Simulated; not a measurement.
These are results of DFT PBE, scalar-relativistic, plane waves, PAW, not measurements. All cells share a 420 eV cutoff and Γ-centred k meshes spaced at most about 0.3 Å⁻¹ (about 0.25 or finer for metals, 2π included). Collinear spin in cells that started with moments and kept them past the coarse steps, no spin elsewhere.

Temperature and zero-point effects are left out. Lower structures may exist.

**Question.** Which of these relaxed structures of Co3Si is the lowest in energy?
A.

Space group P6_3/mmc (No. 194). a = 4.981 Å, b = 4.981 Å, c = 3.983 Å, α = 90.00°, β = 90.00°, γ = 120.00°
```json
{"atom": "Co", "site": "6h", "symmetry": "mm2", "x": "0.1683", "y": "0.3365", "z": "0.7500"}
{"atom": "Si", "site": "2c", "symmetry": "-6m2", "x": "0.6667", "y": "0.3333", "z": "0.7500"}
```

B.

Space group Im-3m (No. 229). a = 4.673 Å, b = 4.673 Å, c = 4.673 Å, α = 90.00°, β = 90.00°, γ = 90.00°
```tsv
atom	site	symmetry	x	y	z
Co	6b	4/mm.m	0.5000	0.0000	0.0000
Si	2a	m-3m	0.0000	0.0000	0.0000
```

C.

Space group P6/mmm (No. 191). a = 4.101 Å, b = 4.101 Å, c = 4.217 Å, α = 90.00°, β = 90.00°, γ = 120.00°
| atom | site | symmetry | x | y | z |
| --- | --- | --- | --- | --- | --- |
| Co | 2c | -6m2 | 0.3333 | 0.6667 | 0.0000 |
| Co | 1a | 6/mmm | 0.0000 | 0.0000 | 0.0000 |
| Si | 1b | 6/mmm | 0.0000 | 0.0000 | 0.5000 |

**Answer.** A. It has the Ni3Sn (D0_19) type, space group P6_3/mmc (No. 194); the next, B, with space group Im-3m (No. 229), lies 0.73 eV/atom higher. Largest moments: A 1.0 μB, B 1.4 μB, C 1.7 μB. Counting Co atoms around Si (those within 1.25 times the shortest such distance or 1.15 times the sum of covalent radii), the lowest has Si 12 and the next has Si 6.

Another magnetic order may lie lower. The P6_3/mmc cell at 10.7 Å³/atom was relaxed from a Materials Project cell. Cells relaxed within their symmetry can be saddle points. Some types were kept out of the candidates beforehand, so the set may lack a known form.

Run times: 3 of the runs behind this (PBE cell relaxation; inputs of 4 to 8 atoms) took 1.8 to 9.2 min of wall time each, on one thread of Intel Xeon Platinum 8259CL (Skylake/Cascade Lake). Launch command: `dft run input.yaml --threads 1 --pin off --max-ram 2560MiB --backend cpu --events-out ev --progress --plain --runs-dir out`. The hosts were shared with other jobs. The program was a development build.
